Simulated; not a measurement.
# CrN (F-43m): a series of runs, part 2 of 2

## (4) Projected density of states, LDA+U, collinear spin, ferromagnetic start

Input file input.yaml:

```yaml
crystal:
  lattice:
    - [0.0, 2.19985822, 2.19985822]
    - [2.19985822, 0.0, 2.19985822]
    - [2.19985822, 2.19985822, 0.0]
  atoms:
    - { symbol: Cr, position: [0.75, 0.75, 0.75], spin: 3.0 }
    - { symbol: "N", position: [0.0, 0.0, 0.0] }
hamiltonian:
  xc: lda
  pseudopotentials: { kind: paw }
  hubbard: { sites: [{ species: Cr, l: d, u_eff: 8.0 }] }
magnetization:
  spin_polarized: true
kpoints:
  mp_grid: { grid: [10, 10, 10] }
scf:
  occupations: { method: fermi_dirac, width: 0.05 }
  n_extra_bands: 6
output:
  forces: true
  stress: true
  eigenvalues: true
  dos: { projected: true, de: 0.05, nscf_kmesh: { grid: [15, 15, 15] } }
  write_density: true
  write_potential: true
  elf: true
  volumetric_format: npy
```

Launch:

```bash
> dft run input.yaml --threads 2 --pin off --max-ram 5632MiB --backend cpu --events-out ev --progress --plain --runs-dir out
```

It took 20 s on 2 threads of Arm Neoverse V2, shared host; peak memory 0.51 GiB.

It converged, with:

| Item | Value |
| --- | --- |
| Free energy | -3691.9680 eV |
| Pressure | 25.1 GPa |
| Band gap on the k mesh | none (metal or under the smearing width) |
| Net moment | 3.00 μB per cell |
| Absolute moment | 4.22 μB per cell |
| Site moments | Cr +2.74; N -0.57 μB |
| Density of states at the Fermi level | 0.56 states/eV per cell |

Levels at points of the mesh, in eV from the Fermi level:
Spin up:
| k point | band 7 | band 8 | band 9 | band 10 | band 11 | band 12 | band 13 | band 14 | band 15 | band 16 |
| --- | --- | --- | --- | --- | --- | --- | --- | --- | --- | --- |
| (0.00, 0.00, 0.00) | -6.59 | -6.59 | -4.65 | -4.65 | 2.64 | 3.73 | 3.73 | 3.73 | 14.90 | 14.90 |
| (0.00, 0.00, -0.50) | -6.54 | -6.48 | -3.70 | -3.70 | -1.54 | 1.96 | 1.96 | 7.37 | 9.51 | 14.62 |
| (0.00, -0.50, -0.50) | -4.25 | -4.25 | -3.98 | -3.93 | -0.88 | -0.56 | -0.56 | 7.51 | 11.37 | 14.49 |
Spin down:
```
             k point  band 4  band 5  band 6  band 7  band 8  band 9  band 10  band 11  band 12  band 13
  (0.00, 0.00, 0.00)  -40.52  -16.20   -3.81   -3.81   -3.81    3.16     5.42     5.42     7.94     7.94
 (0.00, 0.00, -0.50)  -40.55  -14.56   -5.96   -3.49   -3.49    4.37     5.65     5.65     6.67     6.67
(0.00, -0.50, -0.50)  -40.59  -14.19   -5.72   -3.35   -3.35    1.97     5.46     5.93     5.93     6.29
```

States per cell in windows of 0.5 eV (zero at the Fermi level; states under -8 eV left out):
| from (eV) | up | down | Cr 3d up | Cr 3d down | N 2p down | N 2p up | Cr 4s up | N 2s up |
| --- | --- | --- | --- | --- | --- | --- | --- | --- |
| -8.0 | 0.30 | 0.00 | 0.19 | 0.00 | 0.00 | 0.10 | 0.01 | 0.00 |
| -7.5 | 0.33 | 0.00 | 0.19 | 0.00 | 0.00 | 0.12 | 0.01 | 0.00 |
| -7.0 | 0.16 | 0.00 | 0.08 | 0.00 | 0.00 | 0.06 | 0.01 | 0.00 |
| -6.5 | 0.89 | 0.00 | 0.57 | 0.00 | 0.00 | 0.30 | 0.01 | 0.00 |
| -6.0 | 0.51 | 0.13 | 0.32 | 0.01 | 0.11 | 0.18 | 0.01 | 0.00 |
| -5.5 | 0.28 | 0.69 | 0.17 | 0.09 | 0.54 | 0.10 | 0.01 | 0.00 |
| -5.0 | 0.45 | 0.14 | 0.36 | 0.02 | 0.11 | 0.07 | 0.01 | 0.00 |
| -4.5 | 0.62 | 0.29 | 0.54 | 0.03 | 0.24 | 0.07 | 0.01 | 0.00 |
| -4.0 | 0.69 | 0.84 | 0.55 | 0.14 | 0.68 | 0.12 | 0.01 | 0.01 |
| -3.5 | 0.47 | 0.90 | 0.31 | 0.12 | 0.76 | 0.13 | 0.01 | 0.01 |
| -3.0 | 0.09 | 0.00 | 0.05 | 0.00 | 0.00 | 0.03 | 0.00 | 0.00 |
| -2.5 | 0.01 | 0.00 | 0.00 | 0.00 | 0.00 | 0.00 | 0.00 | 0.00 |
| -2.0 | 0.22 | 0.00 | 0.11 | 0.00 | 0.00 | 0.08 | 0.01 | 0.01 |
| -1.5 | 0.26 | 0.00 | 0.13 | 0.00 | 0.00 | 0.10 | 0.01 | 0.02 |
| -1.0 | 0.17 | 0.00 | 0.08 | 0.00 | 0.00 | 0.06 | 0.00 | 0.01 |
| -0.5 | 0.30 | 0.00 | 0.15 | 0.00 | 0.00 | 0.10 | 0.00 | 0.03 |
| 0.0 | 0.28 | 0.00 | 0.13 | 0.00 | 0.00 | 0.12 | 0.00 | 0.02 |
| 0.5 | 0.36 | 0.00 | 0.15 | 0.00 | 0.00 | 0.17 | 0.00 | 0.02 |
| 1.0 | 0.39 | 0.00 | 0.15 | 0.00 | 0.00 | 0.20 | 0.00 | 0.01 |
| 1.5 | 0.39 | 0.00 | 0.14 | 0.00 | 0.00 | 0.21 | 0.00 | 0.01 |
| 2.0 | 0.29 | 0.09 | 0.10 | 0.07 | 0.00 | 0.16 | 0.00 | 0.01 |
| 2.5 | 0.20 | 0.21 | 0.07 | 0.18 | 0.01 | 0.11 | 0.01 | 0.01 |
| 3.0 | 0.11 | 0.19 | 0.04 | 0.15 | 0.01 | 0.07 | 0.00 | 0.00 |
| 3.5 | 0.04 | 0.19 | 0.01 | 0.14 | 0.01 | 0.03 | 0.00 | 0.00 |
| 4.0 | 0.02 | 0.21 | 0.00 | 0.14 | 0.02 | 0.01 | 0.01 | 0.00 |
| 4.5 | 0.03 | 0.41 | 0.00 | 0.35 | 0.02 | 0.01 | 0.01 | 0.01 |
| 5.0 | 0.03 | 0.67 | 0.00 | 0.58 | 0.03 | 0.01 | 0.02 | 0.01 |
| 5.5 | 0.04 | 0.92 | 0.00 | 0.84 | 0.02 | 0.01 | 0.02 | 0.01 |
| 6.0 | 0.06 | 0.40 | 0.00 | 0.35 | 0.02 | 0.01 | 0.03 | 0.01 |
| 6.5 | 0.07 | 0.75 | 0.00 | 0.62 | 0.08 | 0.01 | 0.04 | 0.01 |
| 7.0 | 0.11 | 0.66 | 0.00 | 0.51 | 0.09 | 0.01 | 0.06 | 0.01 |
| 7.5 | 0.18 | 0.41 | 0.00 | 0.29 | 0.07 | 0.01 | 0.08 | 0.01 |

Eigenvalues of the final occupation matrices:
```tsv
site	spin	trace	eigenvalues
site 1	1	4.16	0.76 0.76 0.76 0.94 0.94
site 1	2	0.50	0.06 0.06 0.13 0.13 0.13
```

Caveat: the magnetic or orbital state may not be the lowest; the pressure holds a Pulay correction of +0.7 GPa for the finite cutoff; a cell with one magnetic atom can't hold antiferromagnetic order, which such compounds often take; the PAW data sets come from PBE, with cores solved anew for the run's functional, which leaves a small shift of forces and pressure; the density of states is complete only up to the lowest level of the last band computed.

## (5) Overview

| U | gap on the mesh (eV) | pressure (GPa) | moment (μB) |
| --- | --- | --- | --- |
| Cr d U = 5 eV | none | 15.2 | 3.00 |
| Cr d U = 6 eV | none | 18.3 | 3.00 |
| Cr d U = 8 eV | none | 25.1 | 3.00 |

Alike in all rows: task projected density of states; level LDA+U; potentials or basis built-in PAW; spin collinear, ferromagnetic start; cell as given; k mesh 10 × 10 × 10; cutoff (eV) 420; smearing fermi-dirac 0.05 eV.

Every run on the cell as given and a fine mesh finds a metal.

Caveats: the magnetic or orbital state may not be the lowest; a cell with one magnetic atom can't hold antiferromagnetic order, which such compounds often take; the PAW data sets come from PBE, with cores solved anew for the run's functional, which leaves a small shift of forces and pressure; the density of states is complete only up to the lowest level of the last band computed.

Absolute energies hang on the potentials; compare differences alone.
